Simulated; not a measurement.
ZrRu: levels along high-symmetry lines

```
Zr Ru
1.0
     3.25000    0.00000    0.00000
     0.00000    3.25000    0.00000
     0.00000    0.00000    3.25000
Zr Ru
1 1
Cartesian
  1.6250 1.6250 1.6250
  0.0000 0.0000 0.0000
```

Atom numbers follow the list: Zr1, Ru2.

The geometry is COD entry 1539013, unchecked; take it as a test cell.

Level of theory: DFT, r2SCAN, all-electron LAPW, scalar-relativistic.

Numerical set-up: a Γ-centred 13×13×13 k mesh, Fermi–Dirac smearing of 0.08 eV, basis error target 1 meV/atom, no spin polarisation.

Points in fractions of the reciprocal vectors of this cell: Γ (0, 0, 0), X (0, 0.5, 0), M (0.5, 0.5, 0), R (0.5, 0.5, 0.5). The path joins them by straight lines in the order Γ–X–M–Γ–R–X–R–M; legs that retrace an earlier one aren't tabulated. Energies are in eV from the Fermi level.

(1) List the levels at X between -5 and 3 eV.

(2) List the levels at R between -5 and 3 eV.

(3) List the levels at Γ between -5 and 3 eV.

(4) What is the band gap?

Answers

(1) -3.85, -3.44, -3.35, -1.93 (×2), -1.12, -1.09, 1.15 (×2), 1.30.

(2) -3.01 (×3), -2.08 (×3), 0.17 (×2).

(3) -1.82 (×3), 1.95 (×2).

(4) none: bands cross the Fermi level, a metal.

Run time: the run behind this (2 atoms in its input) took 39 s on one thread (processor not recorded). The program was a development build.
